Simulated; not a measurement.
# SnSb: what the functional changes

How much do pressure and electronic structure of SnSb hang on the functional? The cell is held and solved under LDA, PBEsol, r²SCAN. Some runs scale the volume too.

Method: DFT, scalar-relativistic, functionals as named in each step.

**1. The system as given**

Symmetry: R-3m, No. 166, trigonal system. The conventional cell has a = 4.307 Å, b = 4.307 Å, c = 10.721 Å, α = 90.00°, β = 90.00°, γ = 120.00°. Around Sn (site symmetry -3m) lie 6 Sb at 3.06 Å. Sb (site symmetry -3m) is surrounded by 6 Sn at 3.06 Å.

Coordinates:

```xyz
2
Lattice="2.1534 1.2433 3.5737 -2.1534 1.2433 3.5737 0.0000 -2.4865 3.5737" Properties=species:S:1:pos:R:3 pbc="T T T"
Sn    0.0000    0.0000    0.0000
Sb    0.0000    0.0000    5.3606
```

Atoms are numbered in the order of the input: Sn1, Sb2.

**2. LDA, LAPW**

The input, input.yaml:

```yaml
crystal:
  lattice:
    - [2.153413929, 1.2432741116, 3.5737475825]
    - [-2.153413929, 1.2432741116, 3.5737475825]
    - [0.0, -2.4865482231, 3.5737475825]
  atoms:
    - { symbol: Sn, position: [0.0, 0.0, 0.0] }
    - { symbol: Sb, position: [0.5, 0.5, 0.5] }
kpoints:
  mp_grid: { grid: [10, 10, 10] }
  band_path:
    path:
      - [0.0, 0.0, 0.0]
      - [0.5, 0.5, 0.5]
      - [0.7526479674, 0.2473520326, 0.5]
      - [0.5, -0.2473520326, 0.2473520326]
      - [0.5, 0.0, 0.0]
      - [0.0, 0.0, 0.0]
      - [0.3736760163, -0.3736760163, 0.0]
      - [0.6263239837, 0.0, 0.3736760163]
      - [0.5, 0.0, 0.5]
    npoints: 5
scf:
  occupations: { method: fermi_dirac, width: 0.03 }
hamiltonian:
  xc: lda
  pseudopotentials: { kind: all_electron, lapw: { basis_error: 0.001 } }
output:
  forces: true
  stress: true
  eigenvalues: true
```

Output, shortened:

```text
LAPW: plane waves up to 7.303 Å⁻¹, error target 1.0e-3 eV per atom; small_component_spin mean_spin; Sn in spheres of 1.537 Å, 22 of its electrons in bands, Dirac shells []; Sb in spheres of 1.525 Å, 23 of its electrons in bands, Dirac shells []
[...]
Pseudopotentials: kind: all_electron
Pseudopotential: Sn, LAPW, valence charge 22, Koelling and Harmon's equation, gaussian nucleus
Pseudopotential: Sb, LAPW, valence charge 23, Koelling and Harmon's equation, gaussian nucleus
Functional definition: SPW92
[...]
Crystal: 2 atoms, lattice volume = 57.408 Å³
Basis set: ecut = 203.22542382516914 eV, 345 PW (Γ), exchange–correlation at level 2
Bands: 27, of which v1, the nominal top of the filled ones, is band 23 counted from 1 (22 counted from 0)
Symmetry: 12 space group operations
Space group: R-3m (ITA 166), of the structure as read, at distance tolerance 3.9e-5 Å
k-points: 116 of 1000
[...]
SCF iter   1: F=—  HF=-344164.665823 eV  |F-HF|=—  |Δ(HF+E_count)|=         —  Δρ=1.04e-2  dr2=7.17e-2  ethr=1.58e-4  ⟨swp⟩=3.0  Hψ=20828  notcnv=0
[...]
SCF iter   9: F=-344164.636161 eV  HF=-344164.636161 eV  |F-HF|=1.67e-8  |Δ(HF+E_count)|=   6.08e-8  Δρ=7.45e-6  dr2=5.32e-8  ethr=7.86e-10  ⟨swp⟩=2.0  Hψ=9391  notcnv=0
[...]
NSCF: frozen V_eff on 41 k-points
SCF converged after 9 iterations
Free energy (F): -344164.636161 eV
[...]
E sigma→0 (E₀):  -344164.633892 eV
Entropy (-TS):   -0.004537 eV (-2.268 meV/atom)
Fermi energy:    12.531966 eV
[...]
--- Forces (eV/Å), atoms counted from 1 ---
  atom   1  Sn     0.00000000     0.00000000    -0.00000000
  atom   2  Sb     0.00000000     0.00000000     0.00000000
[...]
--- Stress (GPa, compression-positive) ---
       -2.187816       0.000000      -0.000000
        0.000000      -2.187816      -0.000000
       -0.000000      -0.000000      -2.426181
  P = ⅓ Tr σ = -2.2673 GPa (-22.673 kbar)
--- Band table (eV; the first three rows and the last of 116) ---
[...]
```

It took 19 s on 1 thread, shared host.

Read from it: pressure -2.27 GPa; no gap.

**3. LDA, PAW**

Changes to input.yaml since step 2:

```diff
@@ -26,3 +26,3 @@
   xc: lda
-  pseudopotentials: { kind: all_electron, lapw: { basis_error: 0.001 } }
+  pseudopotentials: { kind: paw }
 output:
@@ -31 +31,2 @@
   eigenvalues: true
+  efg: { contact_densities: true }
```

Output, shortened:

```text
Sn, Sb: output.efg is read without spin–orbit coupling, which moves field gradients at and beside such atoms by some per cent and up to a factor of two; PAW files take it under magnetization.noncollinear and magnetization.spin_orbit
[...]
Pseudopotentials: kind: paw
Pseudopotential: Sn, paw, valence charge 14, recommended cutoff 420 eV (normal)
Pseudopotential: Sb, paw, valence charge 15, recommended cutoff 420 eV (normal)
[... 1 set-up line as earlier in the session ...]
[...]
Crystal: 2 atoms, lattice volume = 57.408 Å³
Basis set: ecut = 420 eV, 1115 PW (Γ)
Bands: 19, of which v1, the nominal top of the filled ones, is band 15 counted from 1 (14 counted from 0)
[... 2 set-up lines as earlier in the session ...]
k-points: 116 of 1000
[...]
  atom   1  Sn    -0.00000000     0.00000000    -0.00000000
  atom   2  Sb     0.00000000     0.00000000     0.00000000
[...]
--- Stress (GPa, compression-positive) ---
       -2.211804      -0.000000       0.000000
       -0.000000      -2.211804      -0.000000
        0.000000      -0.000000      -2.449796
  P = ⅓ Tr σ = -2.2911 GPa (-22.911 kbar)
--- PAW observables at the nuclei: V_zz in 10²¹ V/m², potentials from the cell's mean, atoms counted from 1 ---
  atom   1  Sn V_zz =    -0.175441   η = 0.0000   by run symmetry: allowed
            electrostatic potential = -8173.403221 V   contact ρ = 1231490.724177 e/Å³
  atom   2  Sb V_zz =    +0.408545   η = 0.0000   by run symmetry: allowed
            electrostatic potential = -8410.152577 V   contact ρ = 1344764.390022 e/Å³
--- Band table (eV; the first three rows and the last of 116) ---
  k-point 0: bands = ["-18.9126", "-18.9126", "-18.8993", "-18.8980", "-18.8980", "-11.5184", "-11.5184", "-11.5058", "-11.5058", "-11.5058", "-1.9999", "7.1988", "8.8644", "9.0582", "9.0582", "14.2909", "14.2909", "14.3538", "15.1703"]
[...]
```

Wall time 10 s (1 thread, shared host).

Result: pressure -2.29 GPa; no gap; Vzz Sn1 -0.18 (η = 0.00), Sb2 0.41 (η = 0.00) (10²¹ V/m²).

**4. PBEsol, LAPW**

Changes to input.yaml since step 3:

```diff
@@ -25,4 +25,4 @@
 hamiltonian:
-  xc: lda
-  pseudopotentials: { kind: paw }
+  xc: pbesol
+  pseudopotentials: { kind: all_electron, lapw: { basis_error: 0.001 } }
 output:
@@ -31,2 +31 @@
   eigenvalues: true
-  efg: { contact_densities: true }
```

Output, shortened:

```text
LAPW: plane waves up to 7.298 Å⁻¹, error target 1.0e-3 eV per atom; small_component_spin mean_spin; Sn in spheres of 1.537 Å, 22 of its electrons in bands, Dirac shells []; Sb in spheres of 1.525 Å, 23 of its electrons in bands, Dirac shells []
[...]
[... 3 set-up lines as earlier in the session ...]
Functional definition: PBEsol
[...]
Crystal: 2 atoms, lattice volume = 57.408 Å³
Basis set: ecut = 202.93408622418255 eV, 345 PW (Γ), exchange–correlation at level 2
Bands: 27, of which v1, the nominal top of the filled ones, is band 23 counted from 1 (22 counted from 0)
[... 2 set-up lines as earlier in the session ...]
k-points: 116 of 1000
[...]
SCF iter   1: F=—  HF=-344306.894004 eV  |F-HF|=—  |Δ(HF+E_count)|=         —  Δρ=1.02e-2  dr2=6.58e-2  ethr=1.45e-4  ⟨swp⟩=3.0  Hψ=20870  notcnv=0
[...]
SCF iter   9: F=-344306.870377 eV  HF=-344306.870377 eV  |F-HF|=1.26e-8  |Δ(HF+E_count)|=   6.05e-8  Δρ=6.90e-6  dr2=4.73e-8  ethr=8.15e-10  ⟨swp⟩=2.0  Hψ=9370  notcnv=0
[...]
NSCF: frozen V_eff on 41 k-points
SCF converged after 9 iterations
Free energy (F): -344306.870377 eV
[...]
E sigma→0 (E₀):  -344306.867987 eV
Entropy (-TS):   -0.004780 eV (-2.390 meV/atom)
Fermi energy:    12.716211 eV
[...]
--- Forces (eV/Å), atoms counted from 1 ---
  atom   1  Sn     0.00000000     0.00000000    -0.00000000
  atom   2  Sb     0.00000000     0.00000000     0.00000000
[...]
--- Stress (GPa, compression-positive) ---
       -0.895137       0.000000       0.000000
        0.000000      -0.895137      -0.000000
        0.000000      -0.000000      -1.006914
  P = ⅓ Tr σ = -0.9324 GPa (-9.324 kbar)
--- Band table (eV; the first three rows and the last of 116) ---
[...]
```

Wall time 34 s (1 thread, shared host).

Result: pressure -0.93 GPa; no gap.

**5. PBEsol, PAW**

Changes to input.yaml since step 4:

```diff
@@ -26,3 +26,3 @@
   xc: pbesol
-  pseudopotentials: { kind: all_electron, lapw: { basis_error: 0.001 } }
+  pseudopotentials: { kind: paw }
 output:
@@ -31 +31,2 @@
   eigenvalues: true
+  efg: { contact_densities: true }
```

Output, shortened:

```text
Sn, Sb: output.efg is read without spin–orbit coupling, which moves field gradients at and beside such atoms by some per cent and up to a factor of two; PAW files take it under magnetization.noncollinear and magnetization.spin_orbit
[...]
[... 4 set-up lines as earlier in the session ...]
[...]
Crystal: 2 atoms, lattice volume = 57.408 Å³
Basis set: ecut = 420 eV, 1115 PW (Γ), exchange–correlation on 60×60×60 points (8 copies of the dense FFT grid, shifted against one another)
Bands: 19, of which v1, the nominal top of the filled ones, is band 15 counted from 1 (14 counted from 0)
[... 2 set-up lines as earlier in the session ...]
k-points: 116 of 1000
[...]
  atom   1  Sn    -0.00000000     0.00000000    -0.00000000
  atom   2  Sb    -0.00000000     0.00000000     0.00000000
[...]
--- Stress (GPa, compression-positive) ---
       -0.907727      -0.000000       0.000000
       -0.000000      -0.907727      -0.000000
        0.000000      -0.000000      -1.019700
  P = ⅓ Tr σ = -0.9451 GPa (-9.451 kbar)
--- PAW observables at the nuclei: V_zz in 10²¹ V/m², potentials from the cell's mean, atoms counted from 1 ---
  atom   1  Sn V_zz =    -0.230389   η = 0.0000   by run symmetry: allowed
            electrostatic potential = -8173.513483 V   contact ρ = 1234625.882961 e/Å³
  atom   2  Sb V_zz =    +0.279665   η = 0.0000   by run symmetry: allowed
            electrostatic potential = -8410.228531 V   contact ρ = 1348175.346243 e/Å³
--- Band table (eV; the first three rows and the last of 116) ---
  k-point 0: bands = ["-18.7698", "-18.7698", "-18.7576", "-18.7566", "-18.7566", "-11.3754", "-11.3754", "-11.3641", "-11.3641", "-11.3640", "-1.7972", "7.5392", "9.0500", "9.2458", "9.2458", "14.5120", "14.5120", "14.5732", "15.2407"]
[...]
```

It took 14 s on 1 thread, shared host.

In short: pressure -0.95 GPa; no gap; Vzz Sn1 -0.23 (η = 0.00), Sb2 0.28 (η = 0.00) (10²¹ V/m²).

**6. PBEsol, LAPW, volume × 1.04**

The input, input.yaml:

```yaml
crystal:
  lattice:
    - [2.1817515725, 1.2596348577, 3.6207759701]
    - [-2.1817515725, 1.2596348577, 3.6207759701]
    - [0.0, -2.5192697153, 3.6207759701]
  atoms:
    - { symbol: Sn, position: [0.0, 0.0, 0.0] }
    - { symbol: Sb, position: [0.5, 0.5, 0.5] }
kpoints:
  mp_grid: { grid: [10, 10, 10] }
scf:
  occupations: { method: fermi_dirac, width: 0.03 }
hamiltonian:
  xc: pbesol
  pseudopotentials: { kind: all_electron, lapw: { basis_error: 0.001 } }
output:
  forces: true
  stress: true
  eigenvalues: true
```

Output, shortened:

```text
LAPW: plane waves up to 7.173 Å⁻¹, error target 1.0e-3 eV per atom; small_component_spin mean_spin; Sn in spheres of 1.558 Å, 22 of its electrons in bands, Dirac shells []; Sb in spheres of 1.544 Å, 23 of its electrons in bands, Dirac shells []
[...]
[... 4 set-up lines as earlier in the session ...]
[...]
Crystal: 2 atoms, lattice volume = 59.704 Å³
Basis set: ecut = 196.05678690031849 eV, 339 PW (Γ), FFT grids on a1−a3, a2−a3, a3, exchange–correlation at level 2
Bands: 27, of which v1, the nominal top of the filled ones, is band 23 counted from 1 (22 counted from 0)
[... 2 set-up lines as earlier in the session ...]
k-points: 116 of 1000
[...]
SCF iter   1: F=—  HF=-344306.865725 eV  |F-HF|=—  |Δ(HF+E_count)|=         —  Δρ=9.69e-3  dr2=6.33e-2  ethr=1.40e-4  ⟨swp⟩=3.0  Hψ=20855  notcnv=0
[...]
SCF iter   7: F=-344306.842468 eV  HF=-344306.842468 eV  |F-HF|=7.10e-9  |Δ(HF+E_count)|=   5.32e-7  Δρ=4.69e-6  dr2=8.12e-9  ethr=1.68e-10  ⟨swp⟩=2.1  Hψ=9455  notcnv=0
[...]
SCF converged after 7 iterations
Free energy (F): -344306.842468 eV
[...]
E sigma→0 (E₀):  -344306.840151 eV
Entropy (-TS):   -0.004634 eV (-2.317 meV/atom)
Fermi energy:    12.028440 eV
[...]
--- Forces (eV/Å), atoms counted from 1 ---
  atom   1  Sn    -0.00000000     0.00000000     0.00000000
  atom   2  Sb     0.00000000     0.00000000     0.00000000
[...]
--- Stress (GPa, compression-positive) ---
       -2.812560      -0.000000       0.000000
       -0.000000      -2.812560      -0.000000
        0.000000      -0.000000      -3.030400
  P = ⅓ Tr σ = -2.8852 GPa (-28.852 kbar)
--- Band table (eV; the first three rows and the last of 116) ---
[...]
```

Wall time 14 s (1 thread, shared host).

Read from it: pressure -2.89 GPa; no gap.

**7. PBEsol, PAW, volume × 1.04**

Changes to input.yaml since step 6:

```diff
@@ -14,3 +14,3 @@
   xc: pbesol
-  pseudopotentials: { kind: all_electron, lapw: { basis_error: 0.001 } }
+  pseudopotentials: { kind: paw }
 output:
@@ -19 +19,2 @@
   eigenvalues: true
+  efg: { contact_densities: true }
```

Output, shortened:

```text
Sn, Sb: output.efg is read without spin–orbit coupling, which moves field gradients at and beside such atoms by some per cent and up to a factor of two; PAW files take it under magnetization.noncollinear and magnetization.spin_orbit
[...]
[... 4 set-up lines as earlier in the session ...]
[...]
Crystal: 2 atoms, lattice volume = 59.704 Å³
Basis set: ecut = 420 eV, 1183 PW (Γ), exchange–correlation on 60×60×60 points (8 copies of the dense FFT grid, shifted against one another)
Bands: 19, of which v1, the nominal top of the filled ones, is band 15 counted from 1 (14 counted from 0)
[... 2 set-up lines as earlier in the session ...]
k-points: 116 of 1000
[...]
  atom   1  Sn     0.00000000    -0.00000000    -0.00000000
  atom   2  Sb    -0.00000000     0.00000000     0.00000000
[...]
--- Stress (GPa, compression-positive) ---
       -2.823655      -0.000000       0.000000
        0.000000      -2.823655      -0.000000
        0.000000      -0.000000      -3.041764
  P = ⅓ Tr σ = -2.8964 GPa (-28.964 kbar)
--- PAW observables at the nuclei: V_zz in 10²¹ V/m², potentials from the cell's mean, atoms counted from 1 ---
  atom   1  Sn V_zz =    -0.215518   η = 0.0000   by run symmetry: allowed
            electrostatic potential = -8172.826511 V   contact ρ = 1234629.239514 e/Å³
  atom   2  Sb V_zz =    +0.338725   η = 0.0000   by run symmetry: allowed
            electrostatic potential = -8409.549049 V   contact ρ = 1348177.617279 e/Å³
--- Band table (eV; the first three rows and the last of 116) ---
  k-point 0: bands = ["-19.3132", "-19.3132", "-19.3033", "-19.3023", "-19.3023", "-11.9264", "-11.9264", "-11.9165", "-11.9165", "-11.9162", "-2.0927", "6.6960", "8.5193", "8.7065", "8.7065", "13.8087", "13.8087", "13.8704", "14.6750"]
[...]
```

Wall time 4.5 s (1 thread, shared host).

In short: pressure -2.90 GPa; no gap; Vzz Sn1 -0.22 (η = 0.00), Sb2 0.34 (η = 0.00) (10²¹ V/m²).

**8. r²SCAN, LAPW**

The input, input.yaml:

```yaml
crystal:
  lattice:
    - [2.153413929, 1.2432741116, 3.5737475825]
    - [-2.153413929, 1.2432741116, 3.5737475825]
    - [0.0, -2.4865482231, 3.5737475825]
  atoms:
    - { symbol: Sn, position: [0.0, 0.0, 0.0] }
    - { symbol: Sb, position: [0.5, 0.5, 0.5] }
kpoints:
  mp_grid: { grid: [10, 10, 10] }
  band_path:
    path:
      - [0.0, 0.0, 0.0]
      - [0.5, 0.5, 0.5]
      - [0.7526479674, 0.2473520326, 0.5]
      - [0.5, -0.2473520326, 0.2473520326]
      - [0.5, 0.0, 0.0]
      - [0.0, 0.0, 0.0]
      - [0.3736760163, -0.3736760163, 0.0]
      - [0.6263239837, 0.0, 0.3736760163]
      - [0.5, 0.0, 0.5]
    npoints: 5
scf:
  occupations: { method: fermi_dirac, width: 0.03 }
hamiltonian:
  xc: r2scan
  pseudopotentials: { kind: all_electron, lapw: { basis_error: 0.001 } }
output:
  forces: true
  stress: true
  eigenvalues: true
```

Output, shortened:

```text
LAPW: plane waves up to 7.295 Å⁻¹, error target 1.0e-3 eV per atom; small_component_spin mean_spin; Sn in spheres of 1.537 Å, 22 of its electrons in bands, Dirac shells []; Sb in spheres of 1.525 Å, 23 of its electrons in bands, Dirac shells []
[...]
[... 3 set-up lines as earlier in the session ...]
Functional definition: r2SCAN
[...]
Crystal: 2 atoms, lattice volume = 57.408 Å³
Basis set: ecut = 202.76457936895648 eV, 345 PW (Γ), exchange–correlation at level 3
Bands: 27, of which v1, the nominal top of the filled ones, is band 23 counted from 1 (22 counted from 0)
[... 2 set-up lines as earlier in the session ...]
k-points: 116 of 1000
[...]
SCF iter   1: F=—  HF=-344505.143506 eV  |F-HF|=—  |Δ(HF+E_count)|=         —  Δρ=1.16e-2  dr2=9.89e-2  dr2_τ=1.01e-2  ethr=2.19e-4  ⟨swp⟩=3.0  Hψ=20699  notcnv=0
[...]
SCF iter   9: F=-344505.207727 eV  HF=-344505.207727 eV  |F-HF|=5.82e-11  |Δ(HF+E_count)|=   3.10e-8  Δρ=7.48e-6  dr2=5.48e-8  dr2_τ=8.29e-8  ethr=1.07e-9  ⟨swp⟩=2.0  Hψ=9284  notcnv=0
[...]
NSCF: frozen V_eff on 41 k-points
SCF converged after 9 iterations
Free energy (F): -344505.207727 eV
[...]
E sigma→0 (E₀):  -344505.205434 eV
Entropy (-TS):   -0.004586 eV (-2.293 meV/atom)
Fermi energy:    12.794136 eV
[...]
--- Forces (eV/Å), atoms counted from 1 ---
  atom   1  Sn     0.00000000     0.00000000     0.00000000
  atom   2  Sb     0.00000000     0.00000000    -0.00000000
[...]
--- Stress (GPa, compression-positive) ---
        0.535603       0.000000      -0.000000
        0.000000       0.535603      -0.000000
       -0.000000      -0.000000       0.301098
  P = ⅓ Tr σ = 0.4574 GPa (4.574 kbar)
--- Band table (eV; the first three rows and the last of 116) ---
[...]
```

Wall time 22 s (1 thread, shared host).

Result: pressure 0.46 GPa; no gap.

**9. r²SCAN, PAW**

Changes to input.yaml since step 8:

```diff
@@ -26,3 +26,3 @@
   xc: r2scan
-  pseudopotentials: { kind: all_electron, lapw: { basis_error: 0.001 } }
+  pseudopotentials: { kind: paw }
 output:
@@ -31 +31,2 @@
   eigenvalues: true
+  efg: { contact_densities: true }
```

Output, shortened:

```text
Sn, Sb: output.efg is read without spin–orbit coupling, which moves field gradients at and beside such atoms by some per cent and up to a factor of two; PAW files take it under magnetization.noncollinear and magnetization.spin_orbit
[...]
[... 1 set-up line as earlier in the session ...]
Pseudopotential: Sn, paw, valence charge 14, recommended cutoff 500 eV (meta_gga)
Pseudopotential: Sb, paw, valence charge 15, recommended cutoff 500 eV (meta_gga)
[... 1 set-up line as earlier in the session ...]
[...]
Crystal: 2 atoms, lattice volume = 57.408 Å³
Basis set: ecut = 500 eV, 1459 PW (Γ), exchange–correlation on 128×128×128 points (64 copies of the dense FFT grid, shifted against one another)
Bands: 19, of which v1, the nominal top of the filled ones, is band 15 counted from 1 (14 counted from 0)
[... 2 set-up lines as earlier in the session ...]
[...]
  atom   1  Sn    -0.00000000     0.00000000     0.00000000
  atom   2  Sb    -0.00000000     0.00000000    -0.00000000
[...]
--- Stress (GPa, compression-positive) ---
        0.518438      -0.000000       0.000000
       -0.000000       0.518438      -0.000000
        0.000000      -0.000000       0.283415
  P = ⅓ Tr σ = 0.4401 GPa (4.401 kbar)
--- PAW observables at the nuclei: V_zz in 10²¹ V/m², potentials from the cell's mean, atoms counted from 1 ---
  atom   1  Sn V_zz =    -0.384297   η = 0.0000   by run symmetry: allowed
            electrostatic potential = -8173.926453 V   contact ρ = 1235619.546973 e/Å³
  atom   2  Sb V_zz =    +0.477008   η = 0.0000   by run symmetry: allowed
            electrostatic potential = -8410.688469 V   contact ρ = 1349251.743005 e/Å³
--- Band table (eV; the first three rows and the last of 116) ---
  k-point 0: bands = ["-19.5413", "-19.5413", "-19.5264", "-19.5250", "-19.5250", "-12.1761", "-12.1761", "-12.1655", "-12.1655", "-12.1644", "-2.2465", "7.8818", "8.9704", "9.1771", "9.1771", "14.8593", "14.8593", "14.9332", "15.6850"]
[...]
```

Wall time 12 s (1 thread, shared host).

Read from it: pressure 0.44 GPa; no gap; Vzz Sn1 -0.38 (η = 0.00), Sb2 0.48 (η = 0.00) (10²¹ V/m²).

**10. Functionals side by side**

```
                        run  pressure (GPa)  Vzz Sn1 (10²¹ V/m²)  Vzz Sb2 (10²¹ V/m²)  SCF cycles, all passes
                  LDA, LAPW           -2.27                    –                    –                       9
                   LDA, PAW           -2.29                -0.18                 0.41                       7
               PBEsol, LAPW           -0.93                    –                    –                       9
                PBEsol, PAW           -0.95                -0.23                 0.28                       7
PBEsol, LAPW, volume × 1.04           -2.89                    –                    –                       7
 PBEsol, PAW, volume × 1.04           -2.90                -0.22                 0.34                       7
               r²SCAN, LAPW            0.46                    –                    –                       9
                r²SCAN, PAW            0.44                -0.38                 0.48                       6
```

**11. Results**

| quantity | value |
| --- | --- |
| pressure, LDA (LAPW) | -2.27 GPa |
| pressure, PBEsol (LAPW) | -0.93 GPa |
| pressure, r²SCAN (LAPW) | 0.46 GPa |
| pressure, PBEsol, LAPW, volume × 1.04 | -2.89 GPa |

In words: LAPW pressures run LDA (-2.3 GPa) < PBEsol (-0.9 GPa) < r²SCAN (0.5 GPa); a lower pressure means a smaller equilibrium volume. A straight line through the two PBEsol volumes puts zero pressure near 28.16 Å³/atom. Over the pairs set side by side here (LDA, PBEsol, PBEsol, r²SCAN), PAW stays within 0.02 GPa of LAPW. Spin-orbit coupling is left out, though the cell holds Sb; in elements this heavy it can shift bands and gaps by tenths of an eV.
